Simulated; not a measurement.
The system is TiAs.

```xyz
4
Lattice="3.6802 0.0000 0.0000 -1.8401 3.1871 0.0000 0.0000 0.0000 6.0237" Properties=species:S:1:pos:R:3 pbc="T T T"
As    0.0000    2.1248    1.5059
As    1.8401    1.0624    4.5178
Ti    0.0000    0.0000    0.0000
Ti    0.0000    0.0000    3.0118
```

The cell is a database's computed one.

Base run:

```yaml
Program: an electronic-structure code
Functional: PBEsol
Potentials_or_basis: all-electron LAPW, inner shells corrected to Dirac's equation
Cutoff: 244 eV
Density_cutoff: 976 eV
Basis_error_allowed: 0.002 eV/atom
k_mesh: 8 × 8 × 5
Occupations: fermi-dirac, width 0.05 eV
Spin: no spin polarisation
```

Its results: pressure -3.5 GPa.

Question: After a change of settings the same cell gave: pressure -2.7 GPa. Which change was it?
A. potentials or basis from all-electron LAPW, inner shells corrected to Dirac's equation to all-electron LAPW, non-relativistic
B. potentials or basis from all-electron LAPW, inner shells corrected to Dirac's equation to all-electron LAPW, scalar-relativistic
C. functional from PBEsol to LDA; potentials or basis from all-electron LAPW, inner shells corrected to Dirac's equation to all-electron LAPW, scalar-relativistic
D. potentials or basis from all-electron LAPW, inner shells corrected to Dirac's equation to all-electron LAPW, scalar-relativistic; basis error allowed from 0.002 eV/atom to 0.001 eV/atom

Answer: A.

Caveats: relativity is left out, which matters for the heavier elements (some runs).

Not every run made on this cell is shown here.

Cost: 11 timed runs behind this (inputs of 4 atoms) took 12 to 53 s of wall time each (median 19 s), on 2 threads of various Arm Neoverse and Intel Xeon processors. Of these: PBEsol single point, 12 s; LDA band structure, 19 s; PBEsol band structure (5 runs), 16 to 53 s each. This isn't a like-for-like benchmark. The hosts were shared with other jobs. The program was a development build.
